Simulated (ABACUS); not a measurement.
Runs of ABACUS 3.10.1 on TiNi. The structure is cubic, space group Pm-3m (No. 221). The conventional cell has a = 2.988 Å, b = 2.988 Å, c = 2.988 Å, α = 90.00°, β = 90.00°, γ = 90.00°. Ni (site symmetry m-3m) is surrounded by 8 Ti at 2.59 Å. Around Ti (site symmetry m-3m) lie 8 Ni at 2.59 Å. The cell comes from a database or a generator and needn't be the stable form of this composition.

| task | potentials or basis | cell | gap on the mesh (eV) | pressure (GPa) | moment (μB) | V0 of scaled cells (Å³/atom) | B0 (GPa) |
| --- | --- | --- | --- | --- | --- | --- | --- |
| equation of state | PseudoDojo NC SR 0.4.1 PBE standard, TZDP LCAO (the cutoffs set its grid) | as given | - | - | - | (a) | 160 |
| equation of state | PseudoDojo NC SR 0.4.1 PBE standard, DZP LCAO (the cutoffs set its grid) | as given | - | - | - | 13.70 | 158 |
| single point | PseudoDojo NC SR 0.4.1 PBE standard, TZDP LCAO (the cutoffs set its grid) | as given | none | (b) | 0.00 | - | - |
| single point | PseudoDojo NC SR 0.4.1 PBE standard, DZP LCAO (the cutoffs set its grid) | atoms moved at random, drawn with an rms of 0.05 Å | none | 4.9 | 0.00 | - | - |
| single point | PseudoDojo NC SR 0.4.1 PBE standard, DZP LCAO (the cutoffs set its grid) | as given | none | 4.4 | 0.00 | - | - |

Alike in all rows: level PBE; spin collinear, ferromagnetic start; k mesh 9 × 9 × 9; cutoff (eV) 1361; smearing fermi-dirac 0.05 eV.

**Question.** Estimate the missing entries.

**Answer.** (a) 13.67; (b) 4.1.

Caveats: the atomic orbitals were generated for these runs and aren't a published set; the basis of atomic orbitals isn't converged, which shifts pressures, moduli and gaps.

A gap of «none» marks a metal or a gap under the smearing width.

Wall time of the runs with 2 atoms in the input: PBE single point (3 runs), 17 to 38 s each; PBE equation of state (2 runs), 2 to 3.4 min each. They ran on 4 MPI ranks of Intel Xeon Platinum 8488C (Sapphire Rapids). Launch command: `OMP_NUM_THREADS=1 mpirun -np 4 abacus > log`. The times give a sense of scale, and aren't a controlled comparison. The hosts were shared, so the times are rough.
